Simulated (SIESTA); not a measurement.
# CoO under changes of volume

One of the cells (11.575 Å³/atom); the others are scaled copies at fixed shape and fractional positions:

```
CELL_PARAMETERS angstrom
3.19765 0.00000 0.00000
-1.59882 2.76924 0.00000
0.00000 0.00000 5.22871
ATOMIC_POSITIONS crystal
Co 0.33333 0.66667 0.50336
Co 0.00000 0.00000 0.00347
O 0.33333 0.66667 0.87156
O 0.00000 0.00000 0.37161
```

Measurements of this composition are mostly on another form, of space group No. 225.

- Program: SIESTA 5.4.2
- Functional: LDA
- Potentials or basis: PseudoDojo 0.4 standard (LDA files)
- Basis: DZP (energy shift 0.003 Ry; two zetas on semicore shells)
- Grid cutoff: 800 Ry
- Energy shift: 0.003 Ry
- k mesh: 8 × 8 × 4
- Occupations: fermi-dirac, width 0.05 eV
- Spin: collinear spin, ferromagnetic start
- Starting moments: [2.0, 2.0, 0.0, 0.0] μB

```tsv
volume (Å³/atom)	energy over the lowest point (meV/atom)	pressure (GPa)	moment (μB per cell)	largest force (eV/Å)
10.881	0.00	-11.5	4.14	0.211
11.112	15.54	-10.7	5.00	0.321
11.344	32.45	-12.4	5.27	0.303
11.575	51.65	-14.0	5.50	0.273
11.807	73.08	-15.7	5.65	0.254
12.038	97.12	-17.4	5.75	0.234
12.270	?	?	?	?
```

Task: What does the run at 12.270 Å³/atom give?

Result: Energy over the lowest point 123.51 meV/atom; pressure -19.0 GPa; moment 5.84 μB per cell; largest force 0.212 eV/Å.

Worked out: A Birch-Murnaghan fit of order 3 (a polynomial in V^(-2/3)) to the other rows has no minimum within the range. It gives 124.11 meV/atom at 12.270 Å³/atom, against the run's 123.51, and -dE/dV = -19.7 GPa, against -19.0. A parabola through the other rows of the moment, of slope -1.05 μB per Å³/atom there, extrapolates to 5.53 μB, against the run's 5.84.

Energies are extrapolated to zero smearing.

Caveats: short orbitals over semicore shells can move pressures by several GPa; the basis of atomic orbitals isn't converged, which shifts pressures, moduli and gaps.

Time and hardware: 7 timed runs behind this (LDA single point; inputs of 4 atoms) took 71 to 90 s of wall time each (median 79 s), on one thread of Intel Xeon 6975P-C (Granite Rapids). Launch command of the longest: `siesta < CoO.fdf > CoO.out 2>&1`. The hosts were shared with other jobs.
